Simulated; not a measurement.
What does this script print? It uses the program's Python interface.

Script `robust_cs2se.py`:
```python
'''Stop the SCF of Cs2Se from a callback once the residual is small.'''

from dataclasses import dataclass

import dft as az


@dataclass(frozen=True)
class Options:
    smearing: str = 'Gaussian'
    functional: str = 'PBE'
    kspacing: float = 0.4


opts = Options()


def main() -> None:
    lattice = az.Lattice.of(
        [5.505007, 0.0, 0.0],
        [-2.752503, 4.767476, 0.0],
        [0.0, 0.0, 6.626414],
    )
    sites = [
        ('Cs', [2 / 3, 1 / 3, 0.760981]),
        ('Cs', [1 / 3, 2 / 3, 0.239019]),
        ('Se', [0.0, 0.0, 0.0]),
    ]
    structure = az.Crystal(lattice=lattice)
    for symbol, position in sites:
        structure = structure.atom(symbol, position)

    calc = (
        structure.calculation()
        .occupations(opts.smearing, width=20 * az.meV)
        .functional(opts.functional)
        .kpoints(spacing=opts.kspacing)
    )

    token = az.CancelToken()


    def watch(event):
        if event['event'] == 'scf_iter':
            row = event['data']
            print(f'iteration {row["iter"]:2d}  Harris-Foulkes {row["harris_foulkes_ev"]:.5f} eV  residual {row["dr2_ev"]:.2e} eV')
            if row['dr2_ev'] < 1e-3:
                token.cancel()


    try:
        calc.session().plan().execute(on_event=watch, cancel=token)
        print('finished before the stop was seen')
    except az.CancelledError:
        print('stopped by the token')


if __name__ == '__main__':
    main()
```

```console
$ python robust_cs2se.py
DeckWarning: basis.ecutwfc = 420 eV, auto-derived from the records' recommended cutoffs: set by Cs (normal level)
iteration  1  Harris-Foulkes -16813.55921 eV  residual 1.82e-02 eV
iteration  2  Harris-Foulkes -16813.55595 eV  residual 8.26e-04 eV
stopped by the token
```
(Warnings from the package without file and line.)

Reading the output:
- Total energies depend on the potentials; only differences at equal settings carry meaning. A total without «per atom» is that of the cell as typed.
- The structure comes from a database of computed cells and needn't be a stable or known phase.
- Wall time of the script: 0.8 s on 1 thread of Intel(R) Xeon(R) 6975P-C (Granite Rapids), with other jobs on the host, peak memory 0.42 GiB.

(Lines on the test bed's own set-up are left out of the output.)
